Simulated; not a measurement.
# Relaxation of W₁₃SeS₂₅

Computed with DFT PBE, scalar-relativistic, plane waves, PAW. (420 eV cutoff, 2×2×2 k-mesh, shifted by half a step, Gaussian smearing of 0.01 eV, collinear spin)

What was changed: Se on a S site (Wyckoff letter a), charge -1, atoms relaxed at the host's cell.

Spin-orbit coupling is left out, which matters for the bands and energies of heavy elements. The starting moments were lost, and the run ended without a moment.

In a supercell of 39 atoms the defect feels its periodic images, and the cell reads as a metal on the mesh, so a level in the gap can't be told from a carrier in the bands.

Command:

```bash
dft run input.yaml --threads 4 --pin off --max-ram 10240MiB --backend cpu --events-out ev --progress --plain --runs-dir out
```

Input:

```yaml
crystal:
  lattice:
    - [6.375494673, 1.8404467828, -7.4744489262]
    - [-1.5938736683, -6.44156374, -7.4744489262]
    - [-4.7816210048, 4.6011169571, -7.4744489262]
  atoms:
    - { symbol: W, position: [0.3075291904, 0.9223942674, 0.7690122991] }
    - { symbol: W, position: [0.6147854457, 0.8451807492, 0.538064486] }
    - { symbol: W, position: [0.2303119625, 0.6914513258, 0.0762643009] }
    - { symbol: W, position: [0.5379011689, 0.6147712432, 0.8462430682] }
    - { symbol: W, position: [0.1545140479, 0.45771757, 0.3822922211], spin: 0.25 }
    - { symbol: W, position: [0.0765857413, 0.2296522769, 0.6917903687] }
    - { symbol: W, position: [0.9216662444, 0.7670109193, 0.3040622091], spin: 0.25 }
    - { symbol: W, position: [0.8425343544, 0.5350435088, 0.6154667899], spin: 0.25 }
    - { symbol: W, position: [0.4617380763, 0.383914902, 0.1534610991] }
    - { symbol: W, position: [0.7690497274, 0.3068456274, 0.9232155314] }
    - { symbol: W, position: [0.3847604359, 0.1527727019, 0.461384019] }
    - { symbol: W, position: [0.9998975321, 0.9996253676, 0.9993873502] }
    - { symbol: W, position: [0.6919851013, 0.0765957017, 0.2305305195] }
    - { symbol: Se, position: [0.8966104396, 0.5089444195, 0.3587617935], spin: 0.25 }
    - { symbol: S, position: [0.213257408, 0.4414117735, 0.1329917478] }
    - { symbol: S, position: [0.8265488903, 0.2863837316, 0.6747254558] }
    - { symbol: S, position: [0.1358367022, 0.2090817563, 0.4426558004] }
    - { symbol: S, position: [0.7501900809, 0.0575737523, 0.9811489404] }
    - { symbol: S, position: [0.6715133565, 0.8281101112, 0.2880265624] }
    - { symbol: S, position: [0.5196707169, 0.3650587773, 0.9041871468] }
    - { symbol: S, position: [0.4427084227, 0.1345366092, 0.2116767294] }
    - { symbol: S, position: [0.0580950625, 0.9802516375, 0.7501182288] }
    - { symbol: S, position: [0.3653833892, 0.9035075988, 0.5195773752] }
    - { symbol: S, position: [0.9811720457, 0.7506975213, 0.0557007665] }
    - { symbol: S, position: [0.5942078161, 0.5960453337, 0.5973211366] }
    - { symbol: S, position: [0.2886352663, 0.6729627038, 0.826864835] }
    - { symbol: S, position: [0.0419223522, 0.6567860519, 0.5034083166] }
    - { symbol: S, position: [0.3511813311, 0.5819505192, 0.2749205269] }
    - { symbol: S, position: [0.9670809496, 0.4283093321, 0.8126598794] }
    - { symbol: S, position: [0.2745421641, 0.3513756994, 0.5820706932] }
    - { symbol: S, position: [0.8906106053, 0.1976079751, 0.1212377549] }
    - { symbol: S, position: [0.8134455974, 0.9660443913, 0.4285655336] }
    - { symbol: S, position: [0.6597557448, 0.5054763861, 0.0442224878] }
    - { symbol: S, position: [0.5827491302, 0.2746205807, 0.3520892505] }
    - { symbol: S, position: [0.1980997127, 0.1209741519, 0.8899337918] }
    - { symbol: S, position: [0.5061095233, 0.0433176532, 0.6595878732] }
    - { symbol: S, position: [0.1205883778, 0.8894107023, 0.197989075] }
    - { symbol: S, position: [0.7365050605, 0.7354584004, 0.7360214481] }
    - { symbol: S, position: [0.4284503262, 0.8129716796, 0.9675920461] }
  host:
    lattice:
      - [1.5938736683, 0.9202233914, 7.4744489262]
      - [-1.5938736683, 0.9202233914, 7.4744489262]
      - [0.0, -1.8404467828, 7.4744489262]
    atoms:
      - { symbol: W, position: [0.0006774492, 0.0006774492, 0.0006774492] }
      - { symbol: S, position: [0.4040742748, 0.4040742748, 0.4040742748] }
      - { symbol: S, position: [0.263948276, 0.263948276, 0.263948276] }
total_charge: -1
basis:
  ecutwfc: 420
  xc_grid: 2
kpoints:
  mp_grid: { grid: [2, 2, 2], shift: [0.5, 0.5, 0.5] }
hamiltonian:
  xc: pbe
scf:
  occupations: { method: gaussian, width: 0.01 }
output:
  forces: true
  stress: false
  eigenvalues: true
  populations: true
  charged_corrections:
    defect_position: [0.90361803, 0.51900265, 0.36515649]
    epsilon: [[11.5894, 0.0, 0.0], [0.0, 11.5894, 0.0], [0.0, 0.0, 3.2073]]
  write_density: true
  write_potential: true
  elf: true
  volumetric_format: npy
magnetization:
  spin_polarized: true
relax:
  adjacent_minimum: "off"
  f_tol: 0.025
  max_steps: 45
```

F is the free energy.

Steps:

| step | F − F(1) (eV) | largest force component (eV/Å) |
| --- | --- | --- |
| 1 | 0.0000 | 0.713 |
| 2 | -0.0227 | 0.398 |
| 3 | -0.0363 | 0.021 |
| 4 | -0.0363 | 0.021 |

Relaxed structure:

```
CELL_PARAMETERS angstrom
6.37549 1.84045 -7.47445
-1.59387 -6.44156 -7.47445
-4.78162 4.60112 -7.47445
ATOMIC_POSITIONS crystal
W 0.30749 0.92221 0.76900
W 0.61511 0.84516 0.53761
W 0.23047 0.69087 0.07654
W 0.53771 0.61474 0.84634
W 0.15504 0.45848 0.38244
W 0.07616 0.22979 0.69190
W 0.92097 0.76978 0.30522
W 0.84378 0.53568 0.61651
W 0.46152 0.38409 0.15341
W 0.76938 0.30667 0.92293
W 0.38484 0.15242 0.46152
W 0.00005 0.99955 0.99915
W 0.69192 0.07620 0.23088
Se 0.89508 0.50982 0.35654
S 0.21291 0.44089 0.13256
S 0.82618 0.28580 0.67434
S 0.13558 0.20884 0.44245
S 0.75001 0.05713 0.98093
S 0.67108 0.82762 0.28763
S 0.51945 0.36472 0.90387
S 0.44240 0.13416 0.21150
S 0.05762 0.98001 0.74971
S 0.36531 0.90297 0.51914
S 0.98102 0.75029 0.05560
S 0.59415 0.59571 0.59706
S 0.28826 0.67236 0.82677
S 0.04211 0.65683 0.50356
S 0.35175 0.58226 0.27516
S 0.96756 0.42840 0.81321
S 0.27472 0.35136 0.58234
S 0.89091 0.19760 0.12147
S 0.81370 0.96648 0.42902
S 0.66003 0.50565 0.04436
S 0.58287 0.27473 0.35243
S 0.19834 0.12120 0.89007
S 0.50647 0.04330 0.65983
S 0.12089 0.88946 0.19808
S 0.73667 0.73557 0.73620
S 0.42861 0.81306 0.96795
```

The run converged. Time: 14 min on 4 threads of Arm Neoverse V2, with other jobs on the host, peak memory 3.8 GiB.